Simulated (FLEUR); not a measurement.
Crystal: Mg3Sb2.

```
Sb Mg
1.0
     4.58200    0.00000    0.00000
    -2.29100    3.96813    0.00000
     0.00000    0.00000    7.24400
Sb Mg
2 3
Direct
  0.66667 0.33333 0.76500
  0.33333 0.66667 0.23500
  0.00000 0.00000 0.00000
  0.66667 0.33333 0.37000
  0.33333 0.66667 0.63000
```

- Program: FLEUR MaX-R8.1 (later development tree)
- Task: single point
- Functional: PBEsol
- Potentials or basis: all-electron
- Basis: FLAPW
- Kmax: 4.45 1/bohr
- k mesh: 7 × 7 × 4
- Occupations: fermi-dirac, width 0.05 eV
- Spin: no spin polarisation
- Gmax: 13.8 1/bohr
- Muffin-tin radii: Sb 2.64, Mg 2.2 bohr
- lmax: Sb 10, Mg 9
- lnonsphr: Sb 10, Mg 9
- Local orbitals a species: Sb 6, Mg 5
- Max iterations: 60
- Mixing factor: 0.05
- Mixer: Anderson
- Mixer history: 15

On this cell: largest force 0.451 eV/Å; band gap on the k mesh 0.36 eV, indirect (least direct gap 1.11 eV).

The same run follows on a disturbed copy (atoms moved at random, drawn with an rms of 0.05 Å):

```
Sb Mg
1.0
     4.58200    0.00000    0.00000
    -2.29100    3.96813    0.00000
     0.00000    0.00000    7.24400
Sb Mg
2 3
Direct
  0.67979 0.34187 0.76064
  0.33517 0.66624 0.23808
  0.99633 0.01243 0.00115
  0.66180 0.32716 0.36887
  0.32705 0.67493 0.63198
```

Q: What changes?

A: The energy moves by +9.0 meV/atom; largest force 0.740 eV/Å; band gap on the k mesh 0.39 eV, indirect (least direct gap 1.14 eV).

Forces on the atoms (eV/Å):
```
Sb  -0.354 -0.055  0.647
Sb  -0.070 -0.048 -0.578
Mg   0.033 -0.035 -0.013
Mg   0.044  0.135 -0.170
Mg   0.347  0.004  0.114
```

Caveats: spin-orbit coupling is left out, which moves the levels of the heavy elements; an odd mesh through Γ misses points on the zone boundary, where band edges often lie.

Run times: of two timed runs behind this (PBEsol single point; inputs of 5 atoms), the shorter took 4.1 min of wall time and the longer 38 min, on 4 MPI ranks of Arm Neoverse V1. Launch command: `inpgen -f crystal.txt -profile fastHighL; mpirun -n 4 fleur_MPI -pe_per_kpt 1`. The hosts were shared, so the times are rough.
